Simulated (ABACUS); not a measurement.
Here is an ABACUS 3.10.1 calculation.

Contents of INPUT:

```
INPUT_PARAMETERS
suffix              SiC
calculation         scf
basis_type          pw
pseudo_dir          ./
symmetry            1
dft_functional      LDA_X+LDA_C_PW
ecutwfc             82
pseudo_rcut         10
nspin               1
nbands              14
ks_solver           dav
smearing_method     fd
smearing_sigma      0.00367493
scf_thr             1e-08
scf_nmax            100
mixing_type         broyden
mixing_beta         0.7
cal_force           1
cal_stress          1
out_chg             1
out_pot             2
out_elf             1
```

Contents of STRU:

```
ATOMIC_SPECIES
Si 28.0850 Si.upf
C 12.0110 C.upf

LATTICE_CONSTANT
1.8897261246

LATTICE_VECTORS
0.0000000000 2.1790000000 2.1790000000
2.1790000000 0.0000000000 2.1790000000
2.1790000000 2.1790000000 0.0000000000

ATOMIC_POSITIONS
Direct

Si
0.0
1
0.0000000000 0.0000000000 0.0000000000 1 1 1

C
0.0
1
0.7500000000 0.7500000000 0.7500000000 1 1 1
```

Contents of KPT:

```
K_POINTS
0
Gamma
8 8 8 0 0 0
```

Potentials or basis: PseudoDojo NC SR 0.4.1 LDA stringent, plane waves.

Run with:

```sh
$ OMP_NUM_THREADS=1 mpirun -np 4 abacus > log
```

(1) Predict the band gap on the k mesh.

(2) Predict the pressure.

Answers

(1) 1.33 eV, indirect (least direct gap 4.53 eV).

(2) -5.0 GPa.

**Measured values to compare with.**

“Insight into the structural, elastic and electronic properties of a new orthorhombic 6O-SiC polytype”, 2020, pmc:7200658 quotes, for a bulk crystal of SiC: band gap 2.4 eV (indirect).

Against the measured gap of SiC, 2.4 eV (indirect; quoted in “Insight into the structural, elastic and electronic properties of a new orthorhombic 6O-SiC polytype”, 2020, pmc:7200658), the calculated 1.33 eV is off by -1.07 eV. The value is that of LDA-PW92 on a finite k mesh, which can miss the band edges, without temperature or zero-point motion. Semilocal functionals fall short of measured gaps as a rule.

Run time: the LDA-PW92 band structure behind this (2 atoms in its input) needed 2.3 s of wall time on 4 MPI ranks of AMD EPYC 9R45 (Zen 5). The host was shared, so the time is rough.
